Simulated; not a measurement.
**In₂CuO₄: competing structures**

Level of theory: DFT PBE, scalar-relativistic, plane waves, PAW. All cells share a 420 eV cutoff and Γ-centred k meshes spaced at most about 0.3 Å⁻¹ (about 0.25 or finer for metals, 2π included). Spin is collinear in cells that carry moments; the others ran without spin or lost their moments.

Energies over the elements count from the elements' standard structures at the same level (O₂ as a molecule), with no fitted energy shifts.

All energies are static (0 K, no zero-point motion). The comparison covers the computed candidates alone. In such compounds of Cu a zero gap at this level may well be an artefact, since no Hubbard U is applied. In Fmmm, P4/mmm an odd number of electrons in the primitive cell allows no gap without spin; a larger cell or a magnetic state could open one. Another magnetic order may lie lower.

Invented guesses and database cells were relaxed alike, and ends that match in structure, energy and magnetic state were merged. ΔE counts from the first row. Coordination counts O atoms around Cu and In (those within 1.25 times the shortest such distance or 1.15 times the sum of covalent radii; a plus sign parts nearer from farther groups; the shortest distance is added where it is long for a bond). The ends were matched against large subsets of the Crystallography Open Database and the Materials Project, so a missing match doesn't prove that a structure is unreported.

| # | reached from | type and space group | atoms | Å³/atom | coordination | ΔE (meV/atom) | gap on mesh (eV) | moments | in databases |
| --- | --- | --- | --- | --- | --- | --- | --- | --- | --- |
| 1 | a cell as deposited in COD | I4/mmm (No. 139) | 7 | 12.0 | In 4+4, Cu 4 | 0 | 0.00 | none | COD |
| 2 | random cell | P6/mmm (No. 191) | 7 | 20.2 | In 3, Cu 2 | 502 | 0.00 | parallel, 0.4 μB | no match |
| 3 | random cell | Fmmm (No. 69) | 7 | 15.8 | In 4, Cu 2 | 789 | 0.00 | none | no match |
| 4 | random cell | P4/mmm (No. 123) | 7 | 22.7 | In 2, Cu 8 from 3.5 Å | 1276 | 0.00 | none | no match |

The lowest: Space group I4/mmm (No. 139), tetragonal, a = 3.837 Å, c = 11.365 Å. Around In lie 4 O at 2.21 Å and 4 O at 2.60 Å; Cu has 4 O at 1.92 Å; around O on a site of symmetry mmm lie 2 Cu at 1.92 Å and 4 In at 2.60 Å; around O on a site of symmetry -4m2 lie 4 In at 2.21 Å. Its energy over the elements is −1.03 eV/atom. It is a structure that the Crystallography Open Database (COD) lists.

```
In Cu O
1.0
    -1.91846    1.91846    5.68262
     1.91846   -1.91846    5.68262
     1.91846    1.91846   -5.68262
In Cu O
2 1 4
Direct
  0.34624 0.34624 0.00000
  0.65376 0.65376 0.00000
  0.00000 0.00000 0.00000
  0.50000 0.00000 0.50000
  0.00000 0.50000 0.50000
  0.75000 0.25000 0.50000
  0.25000 0.75000 0.50000
```

The second: Space group P6/mmm (No. 191), hexagonal, a = 6.811 Å, c = 3.514 Å. Around In lie 3 O at 1.97 Å; Cu has 2 O at 1.76 Å; O on a site of symmetry mmm has 2 In at 1.97 Å; O on a site of symmetry 6/mmm is surrounded by 2 Cu at 1.76 Å. Counting O atoms around Cu and In, the first has In 4+4, Cu 4 and the second has In 3, Cu 2. Cells relaxed within their symmetry can be saddle points.

```xyz
7
Lattice="6.8107 0.0000 0.0000 -3.4054 5.8982 0.0000 0.0000 0.0000 3.5143" Properties=species:S:1:pos:R:3 pbc="T T T"
In    0.0000    3.9322    0.0000
In    3.4054    1.9661    0.0000
Cu    0.0000    0.0000    0.0000
O     3.4054    0.0000    0.0000
O    -1.7027    2.9491    0.0000
O     1.7027    2.9491    0.0000
O     0.0000    0.0000    1.7571
```

Some structure types and database cells were kept out of the candidates from the start, so a known form may be missing.
